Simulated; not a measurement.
**AlGaP$_{2}$: a vibration from a frozen displacement**

The calculation used DFT PBE, scalar-relativistic, plane waves, PAW. The runs took a 420 eV cutoff, a Γ-centred 8×8×6 mesh and Gaussian smearing (0.05 eV). No spin polarisation. Energies are free energies at this smearing, counted from the undisturbed cell; pressure is positive in compression.

The undisturbed cell (relaxed at this level; it needn't be the usual structure):

```xyz
4
Lattice="3.8961 0.0000 0.0000 0.0000 3.8961 0.0000 0.0000 0.0000 5.5020" Properties=species:S:1:pos:R:3 pbc="T T T"
Al    1.9480    1.9480    2.7510
Ga    0.0000    0.0000    0.0000
P     0.0000    1.9480    1.3819
P     1.9480    0.0000    4.1201
```

Atom 2 (Ga) is moved by x along the Cartesian unit vector (-0.500, -0.500, -0.707); the cell and all other atoms stay fixed. The cell's volume is 83.52 Å³; the moved atoms weigh 69.723 u together and the others 88.929 u. Some rows repeat others by symmetry and weren't run.

```
  x (Å)  ΔE (meV/cell) total force on the moved atoms along the move (eV/Å) pressure (GPa)
-0.2000         205.28                                                2.0816          0.7126
-0.1667         142.00                                                1.7204          0.5011
-0.1333          90.48                                                1.3660          0.3289
-0.0667          22.55                                                0.6771          0.1019
 0.0000           0.00                                                0.0000          0.0267
 0.0667          22.55                                               -0.6771          0.1019
 0.1333          90.48                                               -1.3660          0.3289
 0.1667         142.00                                               -1.7204          0.5011
 0.2000         205.28                                               -2.0816          0.7126
```

What frequency belongs to this motion?

The force constant is k = −dF/dx = 10.151 eV/Å², from the parabola through x = -0.0667, 0 and 0.0667. In every cell the moved atoms swing against the rest, so the mass is μ = m₁m₂/(m₁ + m₂) = 39.082 u, and ν̃ = 521.5 cm⁻¹ × √(|k|/μ) = 266 cm⁻¹. The pattern needn't be a normal mode: ν̃² is then a weighted mean of the squared nonzero frequencies at the zone centre of this cell, taken without macroscopic field, so it lies between the lowest and the highest of them.

How far does the harmonic law reach?

At x = -0.200 Å, kx²/2 = 203.03 meV against the computed 205.28 meV (+1.1 %): the well is still close to harmonic there.

The pressure changes with x². What does that say about the frequency under compression?

With E = k(V)x²/2, k ∝ V^(−2γ) and x scaling with the cell as V^(1/3), P − P0 = −∂E/∂V = (2γ − 2/3) ΔE/V. At x = 0.1333 Å, V(P − P0) = 83.52 × 0.30218 / 160.2 eV = 157.52 meV and ΔE = 90.48 meV, so γ = 1/3 + V(P − P0)/(2ΔE) = 1.20. This is the Grüneisen parameter of the motion under uniform scaling of the cell: shrinking the cell evenly by 1 % in volume raises the frequency by about 1.20 %.

Cost: 5 runs of about 2.3 core-minutes in all, on Arm Neoverse V2 (shared hosts).